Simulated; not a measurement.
# LaGe (Cmcm): response to moved atoms and strain

How does LaGe (Cmcm) push back when it is distorted? Each run changes the relaxed cell in one way.

Method: DFT PBE, scalar-relativistic, plane waves, PAW.

1 further run of the same task is left out (it didn't finish).

## (1) The system as given

It takes space group Cmcm (No. 63, orthorhombic). The conventional cell has a = 4.587 Å, b = 13.898 Å, c = 6.781 Å, α = 90.00°, β = 90.00°, γ = 90.00°. Around La (site symmetry m2m) lie 8 Ge at 3.17 to 3.34 Å and 5 La at 3.63 to 3.90 Å. Around La (site symmetry m2m) lie 6 Ge at 3.18 to 3.19 Å. Ge (site symmetry m) has 2 Ge at 2.65 to 2.85 Å as nearest neighbours.

Structure file:

```cif
data_structure
_symmetry_space_group_name_H-M 'Cmcm'
_symmetry_Int_Tables_number 63
_cell_length_a 4.5874
_cell_length_b 13.8976
_cell_length_c 6.7806
_cell_angle_alpha 90.000
_cell_angle_beta 90.000
_cell_angle_gamma 90.000
_cell_volume 432.29
loop_
_atom_site_label
_atom_site_type_symbol
_atom_site_symmetry_multiplicity
_atom_site_Wyckoff_symbol
_atom_site_fract_x
_atom_site_fract_y
_atom_site_fract_z
_atom_site_occupancy
La1 La 4 c 0.50000 0.54702 0.75000 1
La2 La 4 c 0.50000 0.72573 0.25000 1
Ge1 Ge 8 f 0.50000 0.90106 0.55456 1
```

This cell comes from an earlier session at PBE: 27.018 Å³/atom at 0.00 GPa, on a 8×8×4 mesh.

The changes: atom 1 (La) moved 0.12 Å along y; atom 8 (Ge) moved 0.05 Å along x; strain e6 = +0.01, atoms carried along; strain e1 = +0.01, atoms carried along; all atoms moved at random (σ = 0.03 Å), cell strained at random (1 %); all atoms moved at random (σ = 0.1 Å), cell strained at random (1 %).

## (2) Atom 1 (La) moved 0.12 Å along y

File input.yaml:

```yaml
crystal:
  lattice:
    - [2.2937089009, -6.9488191414, 0.0]
    - [2.2937089009, 6.9488191414, 0.0]
    - [0.0, 0.0, 6.780576957]
  atoms:
    - { symbol: La, position: [0.9443461465, 0.0556538535, 0.75] }
    - { symbol: La, position: [0.0470192929, 0.9529807071, 0.25] }
    - { symbol: La, position: [0.7742701269, 0.2257298731, 0.25] }
    - { symbol: La, position: [0.2257298731, 0.7742701269, 0.75] }
    - { symbol: Ge, position: [0.5989352571, 0.4010647429, 0.554559304] }
    - { symbol: Ge, position: [0.4010647429, 0.5989352571, 0.054559304] }
    - { symbol: Ge, position: [0.4010647429, 0.5989352571, 0.445440696] }
    - { symbol: Ge, position: [0.5989352571, 0.4010647429, 0.945440696] }
basis:
  ecutwfc: 420
  ecutrho_ratio: 4
kpoints:
  mp_grid: { grid: [8, 8, 4] }
hamiltonian:
  xc: pbe
scf:
  occupations: { method: gaussian, width: 0.05 }
output:
  forces: true
  stress: true
  eigenvalues: true
  write_density: true
  write_potential: true
  elf: true
  volumetric_format: npy
```

On the command line:

```
> dft run input.yaml --threads 4 --pin off --max-ram 8192MiB --backend cpu --events-out ev --progress --plain --runs-dir out
```

Output, shortened:

```text
Warning: RAYON_NUM_THREADS=4 ignored (pool sized by the plan → 4); use --threads N
[...]
Pseudopotentials: kind: paw
Pseudopotential: La, paw, valence charge 11, recommended cutoff 420 eV (normal), La.paw
Pseudopotential: Ge, paw, valence charge 14, recommended cutoff 420 eV (normal), Ge.paw
Functional definition: PBE
[...]
Crystal: 8 atoms, lattice volume = 216.145 Å³
Basis set: ecut = 420 eV, 4215 PW (Γ), exchange–correlation on 100×100×96 points (8 copies of the dense FFT grid, shifted against one another)
Bands: 60, of which v1, the nominal top of the filled ones, is band 50 counted from 1 (49 counted from 0)
Symmetry: 4 space group operations
Space group: Amm2 (ITA 38), of the structure as read, at distance tolerance 6.0e-5 Å
k-points: 63 of 256 (time reversal used)
[...]
SCF iter   1: F=—  HF=-42187.114725 eV  |F-HF|=—  |Δ(HF+E_count)|=         —  Δρ=3.22e-3  dr2=8.97e-2  ethr=1.77e-3  ⟨swp⟩=6.4  Hψ=14977  notcnv=0  defer=3
[...]
SCF iter   7: F=-42187.099957 eV  HF=-42187.099957 eV  |F-HF|=1.89e-8  |Δ(HF+E_count)|=   1.20e-7  Δρ=5.51e-6  dr2=7.56e-8  ethr=1.00e-10  ⟨swp⟩=20.8  Hψ=35476  notcnv=0
[...]
SCF converged after 7 iterations
Free energy (F): -42187.099957 eV
[...]
E sigma→0 (E₀):  -42187.095796 eV
Entropy (-TS):   -0.008321 eV (-1.040 meV/atom)
Fermi energy:    11.300486 eV
[...]
--- Forces (eV/Å), atoms counted from 1 ---
  atom   1  La     0.00000000    -0.58899723     0.00000000
  atom   2  La     0.00000000     0.05189040     0.00000000
  atom   3  La     0.00000000     0.08563957     0.00000000
  atom   4  La     0.00000000     0.22046892     0.00000000
  atom   5  Ge     0.00000000     0.09968607     0.05140904
  atom   6  Ge     0.00000000     0.01580309     0.04238411
  atom   7  Ge     0.00000000     0.01580309    -0.04238411
  atom   8  Ge     0.00000000     0.09968607    -0.05140904
[...]
--- Stress (GPa, compression-positive) ---
        0.037139       0.000000       0.000000
        0.000000      -0.409340       0.000000
        0.000000       0.000000       0.058449
  P = ⅓ Tr σ = -0.1046 GPa (-1.046 kbar)
--- Band table (eV; the first three rows and the last of 63) ---
[...]
```

It took 25 s on 4 threads of Intel Xeon Platinum 8488C (Sapphire Rapids), shared host; peak memory 1 GiB.

This gives: volume 27.018 Å³/atom, pressure -0.10 GPa, no gap.

Forces on the atoms, as numbers:

| atom | x (eV/Å) | y (eV/Å) | z (eV/Å) |
| --- | --- | --- | --- |
| La1 | 0.000 | -0.589 | 0.000 |
| La2 | 0.000 | 0.052 | 0.000 |
| La3 | 0.000 | 0.086 | 0.000 |
| La4 | 0.000 | 0.220 | 0.000 |
| Ge5 | 0.000 | 0.100 | 0.051 |
| Ge6 | 0.000 | 0.016 | 0.042 |
| Ge7 | 0.000 | 0.016 | -0.042 |
| Ge8 | 0.000 | 0.100 | -0.051 |

Axes a, b and c in the maps are those of this run's conventional cell (a, b, c = 6.781, 4.587, 13.898 Å).

Density in a lattice plane of the grid's cell (edges 6.78 and 13.90 Å, at 0.000 of the third edge), which holds La and Ge.

Values in e/Å³, 12 rows by 6 columns:
```
0.09 1.41 1.41 0.09 0.08 0.08
0.07 0.07 0.07 0.07 0.80 0.80
0.08 0.06 0.06 0.08 1.57 1.57
0.42 0.24 0.24 0.42 0.15 0.15
8.16 0.88 0.88 8.16 0.14 0.14
0.26 0.12 0.12 0.26 0.12 0.12
8.16 0.13 0.13 8.16 0.87 0.87
0.42 0.15 0.15 0.42 0.24 0.24
0.09 1.57 1.57 0.09 0.07 0.07
0.07 0.80 0.80 0.07 0.09 0.09
0.10 0.08 0.08 0.10 1.54 1.54
0.08 1.18 1.18 0.08 0.91 0.91
```
Columns run along the first of these edges and rows up along the second, over one cell in 6 and 12 even steps from the bottom left corner. Atoms in the plane (fractional): La at (0.75, 0.06), La at (0.25, 0.95), La at (0.25, 0.23), La at (0.75, 0.77), Ge at (0.55, 0.40), Ge at (0.05, 0.60), Ge at (0.45, 0.60), Ge at (0.95, 0.40).

ELF in the same plane.

Values, 12 rows by 6 columns:
```
0.15 0.81 0.81 0.15 0.15 0.15
0.11 0.13 0.13 0.11 0.74 0.74
0.12 0.38 0.38 0.12 0.77 0.77
0.51 0.47 0.47 0.51 0.19 0.19
0.07 0.32 0.32 0.07 0.48 0.48
0.56 0.31 0.31 0.56 0.30 0.30
0.07 0.47 0.47 0.07 0.32 0.32
0.51 0.18 0.18 0.51 0.47 0.47
0.13 0.77 0.77 0.13 0.39 0.39
0.12 0.74 0.74 0.12 0.13 0.13
0.15 0.14 0.14 0.15 0.78 0.78
0.05 0.83 0.83 0.05 0.80 0.80
```
Columns run along the first of these edges and rows up along the second, over one cell in 6 and 12 even steps from the bottom left corner. Atoms in the plane (fractional): La at (0.75, 0.06), La at (0.25, 0.95), La at (0.25, 0.23), La at (0.75, 0.77), Ge at (0.55, 0.40), Ge at (0.05, 0.60), Ge at (0.45, 0.60), Ge at (0.95, 0.40).

Both are smooth fields of the valence electrons: close to the nuclei they are not physical.

Outside the cores ELF peaks at 0.72 beside Ge, off the lines to its neighbours, 1.3 Å from Ge; 0.57 on the Ge–Ge line, 1.3 Å from Ge.

## (3) Atom 8 (Ge) moved 0.05 Å along x

input.yaml: that of step 2 with these lines changed.

```diff
@@ -6,3 +6,3 @@
   atoms:
-    - { symbol: La, position: [0.9443461465, 0.0556538535, 0.75] }
+    - { symbol: La, position: [0.9529807071, 0.0470192929, 0.75] }
     - { symbol: La, position: [0.0470192929, 0.9529807071, 0.25] }
@@ -13,3 +13,3 @@
     - { symbol: Ge, position: [0.4010647429, 0.5989352571, 0.445440696] }
-    - { symbol: Ge, position: [0.5989352571, 0.4010647429, 0.945440696] }
+    - { symbol: Ge, position: [0.609834635, 0.4119641208, 0.945440696] }
 basis:
@@ -27,5 +27 @@
   eigenvalues: true
-  write_density: true
-  write_potential: true
-  elf: true
-  volumetric_format: npy
```

On the command line:

```
> dft run input.yaml --threads 4 --pin off --max-ram 8192MiB --backend cpu --events-out ev --progress --plain --runs-dir out
```

Output, shortened:

```text
Warning: RAYON_NUM_THREADS=4 ignored (pool sized by the plan → 4); use --threads N
[...]
[... 4 set-up lines as earlier in the session ...]
[...]
Crystal: 8 atoms, lattice volume = 216.145 Å³
Basis set: ecut = 420 eV, 4215 PW (Γ), exchange–correlation on 100×100×96 points (8 copies of the dense FFT grid, shifted against one another)
Bands: 60, of which v1, the nominal top of the filled ones, is band 50 counted from 1 (49 counted from 0)
Symmetry: 1 space group operations
Space group: P1 (ITA 1), of the structure as read, at distance tolerance 6.0e-5 Å
k-points: 132 of 256 (time reversal used)
[...]
SCF converged after 7 iterations
Free energy (F): -42187.129761 eV
[...]
E sigma→0 (E₀):  -42187.125861 eV
Entropy (-TS):   -0.007800 eV (-0.975 meV/atom)
Fermi energy:    11.300555 eV
[...]
--- Forces (eV/Å), atoms counted from 1 ---
  atom   1  La     0.03876940     0.00871375    -0.00278428
  atom   2  La     0.08477460    -0.00266379     0.00597583
  atom   3  La     0.01230479    -0.00060351     0.00002002
  atom   4  La     0.09793089    -0.00519478    -0.00356347
  atom   5  Ge    -0.00830793    -0.00306715     0.00532223
  atom   6  Ge     0.02241522     0.00304974     0.00358608
  atom   7  Ge    -0.00173133     0.00235131    -0.00415320
  atom   8  Ge    -0.24616158    -0.00258556    -0.00440365
[...]
--- Stress (GPa, compression-positive) ---
        0.033447       0.041220      -0.005616
        0.041220       0.009879       0.004539
       -0.005616       0.004539      -0.017557
  P = ⅓ Tr σ = 0.0086 GPa (0.086 kbar)
--- Band table (eV; the first three rows and the last of 132) ---
[...]
```

Wall time 37 s (4 threads of Intel Xeon Platinum 8488C (Sapphire Rapids), shared host); peak memory 1.5 GiB.

Result: volume 27.018 Å³/atom, pressure 0.01 GPa, no gap.

Forces on the atoms, as numbers:

| atom | x (eV/Å) | y (eV/Å) | z (eV/Å) |
| --- | --- | --- | --- |
| La1 | 0.039 | 0.009 | -0.003 |
| La2 | 0.085 | -0.003 | 0.006 |
| La3 | 0.012 | -0.001 | 0.000 |
| La4 | 0.098 | -0.005 | -0.004 |
| Ge5 | -0.008 | -0.003 | 0.005 |
| Ge6 | 0.022 | 0.003 | 0.004 |
| Ge7 | -0.002 | 0.002 | -0.004 |
| Ge8 | -0.246 | -0.003 | -0.004 |

## (4) Strain e6 = +0.01, atoms carried along

input.yaml: that of step 3 with these lines changed.

```diff
@@ -2,4 +2,4 @@
   lattice:
-    - [2.2937089009, -6.9488191414, 0.0]
-    - [2.2937089009, 6.9488191414, 0.0]
+    - [2.2589648052, -6.9373505969, 0.0]
+    - [2.3284529966, 6.9602876859, 0.0]
     - [0.0, 0.0, 6.780576957]
@@ -13,3 +13,3 @@
     - { symbol: Ge, position: [0.4010647429, 0.5989352571, 0.445440696] }
-    - { symbol: Ge, position: [0.609834635, 0.4119641208, 0.945440696] }
+    - { symbol: Ge, position: [0.5989352571, 0.4010647429, 0.945440696] }
 basis:
```

On the command line:

```
> dft run input.yaml --threads 4 --pin off --max-ram 8192MiB --backend cpu --events-out ev --progress --plain --runs-dir out
```

Output, shortened:

```text
Warning: RAYON_NUM_THREADS=4 ignored (pool sized by the plan → 4); use --threads N
[...]
[... 4 set-up lines as earlier in the session ...]
[...]
Crystal: 8 atoms, lattice volume = 216.140 Å³
Basis set: ecut = 420 eV, 4209 PW (Γ), exchange–correlation on 100×100×96 points (8 copies of the dense FFT grid, shifted against one another)
Bands: 60, of which v1, the nominal top of the filled ones, is band 50 counted from 1 (49 counted from 0)
[... 1 set-up line as earlier in the session ...]
Space group: P21/m (ITA 11), of the structure as read, at distance tolerance 6.0e-5 Å
k-points: 102 of 256
[...]
SCF iter   1: F=—  HF=-42187.147567 eV  |F-HF|=—  |Δ(HF+E_count)|=         —  Δρ=3.27e-3  dr2=9.08e-2  ethr=1.77e-3  ⟨swp⟩=6.5  Hψ=24298  notcnv=0  defer=4
[...]
SCF converged after 7 iterations
Free energy (F): -42187.132699 eV
[...]
E sigma→0 (E₀):  -42187.128807 eV
Entropy (-TS):   -0.007784 eV (-0.973 meV/atom)
Fermi energy:    11.300901 eV
[...]
--- Forces (eV/Å), atoms counted from 1 ---
  atom   1  La     0.00113795     0.00593128     0.00000000
  atom   2  La    -0.00113795    -0.00593128     0.00000000
  atom   3  La    -0.04159213     0.00137609     0.00000000
  atom   4  La     0.04159213    -0.00137609     0.00000000
  atom   5  Ge     0.01113785    -0.00305837     0.00271612
  atom   6  Ge    -0.01113785     0.00305837     0.00271612
  atom   7  Ge    -0.01113785     0.00305837    -0.00271612
  atom   8  Ge     0.01113785    -0.00305837    -0.00271612
[...]
--- Stress (GPa, compression-positive) ---
        0.032648      -0.476775       0.000000
       -0.476775       0.002421       0.000000
        0.000000       0.000000      -0.025297
  P = ⅓ Tr σ = 0.0033 GPa (0.033 kbar)
--- Band table (eV; the first three rows and the last of 102) ---
[...]
```

Run time: 25 s. Hardware: 4 threads of Intel Xeon Platinum 8488C (Sapphire Rapids), shared host; peak memory 1.4 GiB.

Result: volume 27.017 Å³/atom, pressure 0.00 GPa, a metal on this mesh.

Forces on the atoms, as numbers:

| atom | x (eV/Å) | y (eV/Å) | z (eV/Å) |
| --- | --- | --- | --- |
| La1 | 0.001 | 0.006 | 0.000 |
| La2 | -0.001 | -0.006 | 0.000 |
| La3 | -0.042 | 0.001 | 0.000 |
| La4 | 0.042 | -0.001 | 0.000 |
| Ge5 | 0.011 | -0.003 | 0.003 |
| Ge6 | -0.011 | 0.003 | 0.003 |
| Ge7 | -0.011 | 0.003 | -0.003 |
| Ge8 | 0.011 | -0.003 | -0.003 |

(Continued in part 2 of 2.)
